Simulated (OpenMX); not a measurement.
Here is an OpenMX 3.8.5 calculation.

File run.py:

```python
from ase.io import read
from ase.calculators.openmx import OpenMX
from ase.calculators.mixing import SumCalculator
from dftd3.ase import DFTD3

atoms = read('SnIr.xyz')

def calculator():
    omx = OpenMX(
        label='SnIr',
        command='openmx',
        nohup=True,
        xc='GGA-PBE',
        kpts=(7, 7, 5),
        system_currentdirectory='./',
        data_path='./DFT_DATA13',
        level_of_fileout=0,
        definition_of_atomic_species=[['Ir', 'Ir7.0-s3p2d2f1', 'Ir_PBE13'], ['Sn', 'Sn7.0-s3p2d2', 'Sn_PBE13']],
        atoms_speciesandcoordinates_unit='Ang',
        atoms_speciesandcoordinates=[['1', 'Ir', '0', '0', '0', 7.5, 7.5], ['2', 'Ir', '0', '0', '0', 7.5, 7.5], ['3', 'Sn', '0', '0', '0', 7.0, 7.0], ['4', 'Sn', '0', '0', '0', 7.0, 7.0]],
        scf_spinpolarization='off',
        scf_electronictemperature=580.226,
        scf_energycutoff=500.0,
        scf_maxiter=100,
        scf_eigenvaluesolver='band',
        scf_mixing_type='rmm-diisk',
        scf_init_mixing_weight=0.05,
        scf_min_mixing_weight=0.001,
        scf_max_mixing_weight=0.3,
        scf_mixing_history=25,
        scf_mixing_startpulay=8,
        scf_criterion=1e-08,
    )
    return SumCalculator([omx, DFTD3(method='pbe', damping='d3zero')])

atoms.calc = calculator()
print('stress_eV_A3', atoms.get_stress().round(8).tolist())
print('forces_eV_A', atoms.get_forces().round(6).tolist())
print('energy_eV', round(atoms.get_potential_energy(), 6))
print('dispersion_eV', round(atoms.calc.mixer.calcs[1].get_potential_energy(atoms), 6))
```

Contents of SnIr.xyz:

```xyz
4
Lattice="3.9800000000 0.0000000000 0.0000000000 -1.9900000000 3.4467811071 0.0000000000 0.0000000000 0.0000000000 5.5560000000" Properties=species:S:1:pos:R:3 pbc="T T T"
Ir     0.0000000000      0.0000000000      2.7780000000
Ir     0.0000000000      0.0000000000      0.0000000000
Sn     1.9900000002      1.1489270356      4.1670000000
Sn    -0.0000000002      2.2978540715      1.3890000000
```

Potentials or basis: OpenMX 2013 PBE set, Ir7.0-s3p2d2f1, Sn7.0-s3p2d2, grid cutoff 500 Ry.

Launch:

```sh
$ python run.py > run.log
```

Problem. Estimate the pressure.

Solution. 4.2 GPa.

Problem. Predict the band gap on the k mesh.

Solution. None (metal or under the smearing width).

Problem. Predict the dispersion energy per atom.

Solution. -0.443 eV.

Problem. Estimate the largest force.

Solution. 0.016 eV/Å.

Forces in eV/Å, atoms in the order of the input:
```
Ir   0.000  0.000 -0.011
Ir   0.000  0.000 -0.008
Sn  -0.014  0.001 -0.006
Sn   0.010 -0.008  0.005
```

Caveat: the basis of atomic orbitals isn't converged, which shifts pressures, moduli and gaps; pairwise dispersion overbinds metals, which lowers pressure and volume. The run has no spin-orbit coupling, so splittings on Ir are missing.

The PBE+D3 single point behind this (4 atoms in its input) took 4.1 min (wall time) on one thread of AMD EPYC 9R45 (Zen 5). The host was shared, so the time is rough.
